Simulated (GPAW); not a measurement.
# AlRu (Pm-3m) in GPAW: notebook

The runs below take AlRu through relaxation of cell and atoms, with PBEsol.

All numbers are computed with GPAW 26.7.0; they aren't measurements. Logs are shortened: lines on timing, memory, paths and dates and some standing lists are left out, and cuts for length are marked. The log counts tension as positive stress, the text compression.

### 1 The crystal as given

The structure is cubic, space group Pm-3m (No. 221). The conventional cell has a = 2.992 Å, b = 2.992 Å, c = 2.992 Å, α = 90.00°, β = 90.00°, γ = 90.00°. Ru (site symmetry m-3m) has 8 Al at 2.59 Å as nearest neighbours. Al (site symmetry m-3m) has 8 Ru at 2.59 Å as nearest neighbours.

### 2 Relaxation of cell and atoms, PBEsol

File run.py:

```python
from ase import Atoms
from ase.filters import FrechetCellFilter
from ase.io import write
from ase.optimize import BFGS
from gpaw import GPAW, PW, setup_paths

setup_paths.insert(0, '.')

atoms = Atoms(['Ru', 'Al'],
              cell=[[2.9916, 0.0, 0.0],
                    [0.0, 2.9916, 0.0],
                    [0.0, 0.0, 2.9916]],
              scaled_positions=[[0.5, 0.5, 0.5],
                                [0.0, 0.0, 0.0]],
              pbc=True)

calc = GPAW(mode=PW(600),
            xc='PBEsol',
            kpts={'size': (9, 9, 9), 'gamma': True},
            occupations={'name': 'fermi-dirac', 'width': 0.05},
            nbands=20,
            convergence={'density': 1e-05, 'forces': 0.0001},
            maxiter=150,
            txt='gpaw.txt')
atoms.calc = calc
opt = BFGS(FrechetCellFilter(atoms), trajectory='relax.traj', logfile='-')
done = opt.run(fmax=0.02, steps=60)
calc.write('gs.gpw')
write('result.traj', atoms)
print('Converged:', done)
print('Cell:', atoms.cell.cellpar().round(4))
print('Volume:', round(atoms.get_volume(), 4))
print(atoms.get_scaled_positions().round(5))
```

Potentials or basis: PAW data sets generated in the run's folder for this functional, pw.

The run is started by

```
gpaw-setup -f PBEsol Al Ru
OMP_NUM_THREADS=1 python run.py
```

gpaw.txt:

```text
__  _  _
 | _ |_)|_||  |
 |__||  | ||/\| - 26.7.0

Input parameters:
  mode=PW(ecut=600.0),
  convergence={'density': 1e-05, 'forces': 0.0001},
  kpts=MonkhorstPack(size=(9, 9, 9), gamma=True),
  maxiter=150,
  nbands=20,
  occupations=Occupations(name='fermi-dirac', width=0.05),
  xc=XC(name='PBEsol')

Diagonalizing LCAO Hamiltonian
Converting LCAO to pw mode
   .------.
  /|      |
 * |      |
 | |  Ru  |
 | .------.
 |/      /
 Al-----*

Atoms  # Å, Bohr magnetons
|   | symbol |        x |        y |        z |    initial magnetic moments |
|---|--------|----------|----------|----------|-----------------------------|
| 0 |     Ru | 1.495800 | 1.495800 | 1.495800 | ( 0.0000,  0.0000,  0.0000) |
| 1 |     Al | 0.000000 | 0.000000 | 0.000000 | ( 0.0000,  0.0000,  0.0000) |

Unit cell  # Å
| periodic |        x |        y |        z |  lengths |    angles |
|----------|----------|----------|----------|----------|-----------|
|      yes | 2.991600 | 0.000000 | 0.000000 | 2.991600 | 90.000000 |
|      yes | 0.000000 | 2.991600 | 0.000000 | 2.991600 | 90.000000 |
|      yes | 0.000000 | 0.000000 | 2.991600 | 2.991600 | 90.000000 |

Number of symmetries: 48
Symmetry operations  # r_c * U_cc + t_c -> r_c
|    | kind |            matrix            |
|----|------|------------------------------|
|  0 |  E   |  1, 0, 0,  0, 1, 0,  0, 0, 1 |
|  1 |  σ   |  1, 0, 0,  0, 1, 0,  0, 0,-1 |
|  2 |  σ   |  1, 0, 0,  0, 0, 1,  0, 1, 0 |
|  3 |  C4  |  1, 0, 0,  0, 0, 1,  0,-1, 0 |
|  4 |  C4  |  1, 0, 0,  0, 0,-1,  0, 1, 0 |
|  5 |  σ   |  1, 0, 0,  0, 0,-1,  0,-1, 0 |
|  6 |  σ   |  1, 0, 0,  0,-1, 0,  0, 0, 1 |
|  7 |  C2  |  1, 0, 0,  0,-1, 0,  0, 0,-1 |
|  8 |  σ   |  0, 1, 0,  1, 0, 0,  0, 0, 1 |
[... 227 lines left out ...]
No gap
No difference between direct/indirect transitions

Stress tensor  # eV/Ang^3
|         x |         y |        z |
|-----------|-----------|----------|
|  0.016057 | -0.000000 | 0.000000 |
| -0.000000 |  0.016057 | 0.000000 |
|  0.000000 |  0.000000 | 0.016057 |

Forces  # eV/Ang
|        x |        y |        z |
|----------|----------|----------|
|  0.00000 |  0.00000 | -0.00000 |  # Ru   0
| -0.00000 | -0.00000 | -0.00000 |  # Al   1

Interpolating wave functions to new cell

           Ru

       Al

Atoms  # Å, Bohr magnetons
|   | symbol |         x |         y |         z |    initial magnetic moments |
|---|--------|-----------|-----------|-----------|-----------------------------|
| 0 |     Ru |  1.493505 |  1.493505 |  1.493505 | ( 0.0000,  0.0000,  0.0000) |
| 1 |     Al | -0.000000 | -0.000000 | -0.000000 | ( 0.0000,  0.0000,  0.0000) |

Unit cell  # Å
| periodic |        x |        y |        z |  lengths |    angles |
|----------|----------|----------|----------|----------|-----------|
|      yes | 2.987010 | 0.000000 | 0.000000 | 2.987010 | 90.000000 |
|      yes | 0.000000 | 2.987010 | 0.000000 | 2.987010 | 90.000000 |
|      yes | 0.000000 | 0.000000 | 2.987010 | 2.987010 | 90.000000 |

Number of symmetries: 48
Symmetry operations  # r_c * U_cc + t_c -> r_c
|    | kind |            matrix            |
|----|------|------------------------------|
|  0 |  E   |  1, 0, 0,  0, 1, 0,  0, 0, 1 |
|  1 |  σ   |  1, 0, 0,  0, 1, 0,  0, 0,-1 |
|  2 |  σ   |  1, 0, 0,  0, 0, 1,  0, 1, 0 |
|  3 |  C4  |  1, 0, 0,  0, 0, 1,  0,-1, 0 |
|  4 |  C4  |  1, 0, 0,  0, 0,-1,  0, 1, 0 |
|  5 |  σ   |  1, 0, 0,  0, 0,-1,  0,-1, 0 |
|  6 |  σ   |  1, 0, 0,  0,-1, 0,  0, 0, 1 |
|  7 |  C2  |  1, 0, 0,  0,-1, 0,  0, 0,-1 |
|  8 |  σ   |  0, 1, 0,  1, 0, 0,  0, 0, 1 |
[... 225 lines left out ...]
No gap
No difference between direct/indirect transitions

Stress tensor  # eV/Ang^3
|        x |        y |        z |
|----------|----------|----------|
| 0.010036 | 0.000000 | 0.000000 |
| 0.000000 | 0.010036 | 0.000000 |
| 0.000000 | 0.000000 | 0.010036 |

Forces  # eV/Ang
|       x |       y |       z |
|---------|---------|---------|
| 0.00000 | 0.00000 | 0.00000 |  # Ru   0
| 0.00000 | 0.00000 | 0.00000 |  # Al   1

Interpolating wave functions to new cell

           Ru

       Al

Atoms  # Å, Bohr magnetons
|   | symbol |        x |         y |        z |    initial magnetic moments |
|---|--------|----------|-----------|----------|-----------------------------|
| 0 |     Ru | 1.489734 |  1.489734 | 1.489734 | ( 0.0000,  0.0000,  0.0000) |
| 1 |     Al | 0.000000 | -0.000000 | 0.000000 | ( 0.0000,  0.0000,  0.0000) |

Unit cell  # Å
| periodic |        x |         y |         z |  lengths |    angles |
|----------|----------|-----------|-----------|----------|-----------|
|      yes | 2.979468 |  0.000000 | -0.000000 | 2.979468 | 90.000000 |
|      yes | 0.000000 |  2.979468 |  0.000000 | 2.979468 | 90.000000 |
|      yes | 0.000000 | -0.000000 |  2.979468 | 2.979468 | 90.000000 |

Number of symmetries: 48
Symmetry operations  # r_c * U_cc + t_c -> r_c
|    | kind |            matrix            |
|----|------|------------------------------|
|  0 |  E   |  1, 0, 0,  0, 1, 0,  0, 0, 1 |
|  1 |  σ   |  1, 0, 0,  0, 1, 0,  0, 0,-1 |
|  2 |  σ   |  1, 0, 0,  0, 0, 1,  0, 1, 0 |
|  3 |  C4  |  1, 0, 0,  0, 0, 1,  0,-1, 0 |
|  4 |  C4  |  1, 0, 0,  0, 0,-1,  0, 1, 0 |
|  5 |  σ   |  1, 0, 0,  0, 0,-1,  0,-1, 0 |
|  6 |  σ   |  1, 0, 0,  0,-1, 0,  0, 0, 1 |
|  7 |  C2  |  1, 0, 0,  0,-1, 0,  0, 0,-1 |
|  8 |  σ   |  0, 1, 0,  1, 0, 0,  0, 0, 1 |
[... 225 lines left out ...]
No gap
No difference between direct/indirect transitions

Stress tensor  # eV/Ang^3
|         x |         y |         z |
|-----------|-----------|-----------|
| -0.000161 | -0.000000 |  0.000000 |
| -0.000000 | -0.000161 |  0.000000 |
|  0.000000 |  0.000000 | -0.000161 |

Forces  # eV/Ang
|       x |        y |       z |
|---------|----------|---------|
| 0.00000 | -0.00000 | 0.00000 |  # Ru   0
| 0.00000 |  0.00000 | 0.00000 |  # Al   1

# Writing to gs.gpw (mode='')
```

Wall time 33 s (1 thread of Arm Neoverse V2, shared host); peak memory 0.17 GiB.

Results:

| Quantity | Value |
| --- | --- |
| Free energy | -15.7077 eV |
| Relaxed volume | 13.22 Å³/atom |
| Relaxed cell | a = 2.979 Å, b = 2.979 Å, c = 2.979 Å, α = 90.00°, β = 90.00°, γ = 90.00° |
| Space group after relaxing (to 0.05 Å) | Pm-3m (No. 221) |
| Energy gained by relaxing | 1.2 meV/atom |
| Ionic steps | 3 |
| Pressure after relaxing | 0.0 GPa |
| Band gap on the k mesh | none (metal or under the smearing width) |

Step by step:
```
step  energy change (eV)  largest force (eV/Å)  pressure (GPa)  volume (Å³)
   1              0.0000                0.0000           -2.57        26.77
   2             -0.0015                0.0000           -1.61        26.65
   3             -0.0024                0.0000            0.03        26.45
```

Final structure:
```
Ru Al
1.0
     2.97947    0.00000    0.00000
     0.00000    2.97947    0.00000
     0.00000    0.00000    2.97947
Ru Al
1 1
Direct
  0.50000 0.50000 0.50000
  0.00000 0.00000 0.00000
```

Caveat: the real-space grid changes only in steps as the cell moves.

### 3 Relaxation of cell and atoms, PBEsol, target pressure 2 GPa, at which the enthalpy is minimised

Changes to run.py since step 2:

```diff
@@ -4,2 +4,3 @@
 from ase.optimize import BFGS
+from ase.units import GPa
 from gpaw import GPAW, PW, setup_paths
@@ -25,3 +26,3 @@
 atoms.calc = calc
-opt = BFGS(FrechetCellFilter(atoms), trajectory='relax.traj', logfile='-')
+opt = BFGS(FrechetCellFilter(atoms, scalar_pressure=2 * GPa), trajectory='relax.traj', logfile='-')
 done = opt.run(fmax=0.02, steps=60)
```

Potentials or basis: PAW data sets generated in the run's folder for this functional, pw.

The run is started by

```
gpaw-setup -f PBEsol Al Ru
OMP_NUM_THREADS=1 python run.py
```

It took 34 s on 1 thread of Arm Neoverse V2, shared host; peak memory 0.17 GiB.

It converged, with:

- Free energy: -15.7059 eV
- Relaxed volume: 13.10 Å³/atom
- Relaxed cell: a = 2.970 Å, b = 2.970 Å, c = 2.970 Å, α = 90.00°, β = 90.00°, γ = 90.00°
- Space group after relaxing (to 0.05 Å): Pm-3m (No. 221)
- Energy change on relaxing (the enthalpy is what falls): -0.3 meV/atom
- Ionic steps: 3
- Pressure after relaxing: 2.1 GPa
- Band gap on the k mesh: none (metal or under the smearing width)

Step by step:
```tsv
step	energy change (eV)	largest force (eV/Å)	pressure (GPa)	volume (Å³)
1	0.0000	0.0000	-2.57	26.77
2	-0.0022	0.0000	-0.84	26.56
3	-0.0007	0.0000	2.08	26.21
```

Final structure:
```
CELL_PARAMETERS angstrom
2.97038 0.00000 0.00000
0.00000 2.97038 0.00000
0.00000 0.00000 2.97038
ATOMIC_POSITIONS crystal
Ru 0.50000 0.50000 0.50000
Al 0.00000 0.00000 0.00000
```

Levels at points of the mesh, in eV from the Fermi level:
| k point | band 7 | band 8 | band 9 | band 10 | band 11 | band 12 | band 13 | band 14 |
| --- | --- | --- | --- | --- | --- | --- | --- | --- |
| (0.00, 0.00, 0.00) | -3.62 | 0.25 | 0.25 | 0.25 | 6.26 | 6.26 | 6.26 | 11.16 |

Caveat: the real-space grid changes only in steps as the cell moves.

### 4 Relaxation of cell and atoms, PBEsol, target pressure 5 GPa, at which the enthalpy is minimised

Changes to run.py since step 3:

```diff
@@ -26,3 +26,3 @@
 atoms.calc = calc
-opt = BFGS(FrechetCellFilter(atoms, scalar_pressure=2 * GPa), trajectory='relax.traj', logfile='-')
+opt = BFGS(FrechetCellFilter(atoms, scalar_pressure=5 * GPa), trajectory='relax.traj', logfile='-')
 done = opt.run(fmax=0.02, steps=60)
```

The run is started by

```
gpaw-setup -f PBEsol Al Ru
OMP_NUM_THREADS=1 python run.py
```

Run time: 34 s. Hardware: 1 thread of Arm Neoverse V2, shared host; peak memory 0.16 GiB.

Results (log left out):

```yaml
Free_energy: -15.6977 eV
Relaxed_volume: 12.93 Å³/atom
Relaxed_cell: a = 2.957 Å, b = 2.957 Å, c = 2.957 Å, α = 90.00°, β = 90.00°, γ = 90.00°
Space_group_after_relaxing_to_0.05_Å: Pm-3m (No. 221)
Energy_change_on_relaxing_the_enthalpy_is_what_falls: +3.7 meV/atom
Ionic_steps: 3
Pressure_after_relaxing: 5.2 GPa
Band_gap_on_the_k_mesh: none (metal or under the smearing width)
```

The path:
```tsv
step	energy change (eV)	largest force (eV/Å)	pressure (GPa)	volume (Å³)
1	0.0000	0.0000	-2.57	26.77
2	-0.0023	0.0000	0.33	26.41
3	0.0074	0.0000	5.20	25.86
```

Final structure:
```cif
data_structure
_symmetry_space_group_name_H-M 'P 1'
_symmetry_Int_Tables_number 1
_cell_length_a 2.9572
_cell_length_b 2.9572
_cell_length_c 2.9572
_cell_angle_alpha 90.000
_cell_angle_beta 90.000
_cell_angle_gamma 90.000
_cell_volume 25.86
loop_
_atom_site_label
_atom_site_type_symbol
_atom_site_fract_x
_atom_site_fract_y
_atom_site_fract_z
_atom_site_occupancy
Ru1 Ru 0.50000 0.50000 0.50000 1
Al1 Al 0.00000 0.00000 0.00000 1
```

Levels at points of the mesh, in eV from the Fermi level:
| k point | band 8 | band 9 | band 10 | band 11 | band 12 | band 13 |
| --- | --- | --- | --- | --- | --- | --- |
| (0.00, 0.00, 0.00) | 0.26 | 0.26 | 0.26 | 6.33 | 6.33 | 6.33 |

Caveat: the real-space grid changes only in steps as the cell moves.

### 5 The runs side by side

```csv
cell,target pressure,gap on the mesh (eV),pressure (GPa)
relaxed,-,none,0.0
relaxed to 2 GPa,2 GPa,none,2.1
relaxed to 5 GPa,5 GPa,none,5.2
```

Alike in all rows: task relaxation of cell and atoms; level PBEsol; potentials or basis PAW data sets generated in the run's folder for this functional, pw; no spin polarisation; k mesh 9 × 9 × 9; cutoff (eV) 600; smearing fermi-dirac 0.05 eV.

Caveats: the real-space grid changes only in steps as the cell moves.

Total energies depend on the potentials used, so only differences within one code and one set of settings carry meaning.
